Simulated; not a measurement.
## Two runs on ZnPt$_{3}$

The cell is the one relaxed in the Materials Project (mp-30856), not relaxed further here; entries there can be hypothetical.

First run: DFT, r2SCAN, all-electron PAW with datasets made for the crystal, scalar-relativistic.

Command: `dft run input.yaml --threads 1 --pin off --max-ram 4096MiB --backend cpu --events-out ev --progress --plain --runs-dir out` The run took 65 s on 1 thread of Arm Neoverse V2 (shared host), peak memory 1.1 GiB.

```yaml
crystal:
  lattice:
    - [3.89855079, 0.0, 0.0]
    - [0.0, 3.89855079, 0.0]
    - [0.0, 0.0, 3.89855079]
  atoms:
    - { symbol: Zn, position: [0.0, 0.0, 0.0] }
    - { symbol: Pt, position: [0.5, 0.5, 0.0] }
    - { symbol: Pt, position: [0.5, 0.0, 0.5] }
    - { symbol: Pt, position: [0.0, 0.5, 0.5] }
kpoints:
  mp_grid: { grid: [9, 9, 9] }
  band_path:
    path:
      - [0.0, 0.0, 0.0]
      - [0.0, 0.5, 0.0]
      - [0.5, 0.5, 0.0]
      - [0.0, 0.0, 0.0]
      - [0.5, 0.5, 0.5]
      - [0.0, 0.5, 0.0]
      - [0.5, 0.5, 0.5]
      - [0.5, 0.5, 0.0]
    npoints: 8
scf:
  occupations: { method: fermi_dirac, width: 0.03 }
hamiltonian:
  xc: r2scan
  pseudopotentials: { kind: all_electron, datasets: crystal }
output:
  forces: true
  stress: true
  eigenvalues: true
  efg: { contact_densities: true }
```

Result: converged; pressure -0.61 GPa; no gap on the k mesh; 15 SCF iterations.

Spin–orbit coupling is left out, though it moves levels of the heavy atoms by tenths of an eV or more.

The input is then changed:

```diff
@@ -10,5 +10,5 @@
     - { symbol: Pt, position: [0.0, 0.5, 0.5] }
 kpoints:
-  mp_grid: { grid: [9, 9, 9] }
+  mp_grid: { grid: [4, 4, 4] }
   band_path:
     path:
@@ -27,4 +27,5 @@
   xc: r2scan
   pseudopotentials: { kind: all_electron, datasets: crystal }
+  dispersion: d3bj
 output:
   forces: true
```

Task: Predict the outcome of the changed run.

Result: It converged; pressure -4.78 GPa; no gap on the k mesh; 12 SCF iterations.
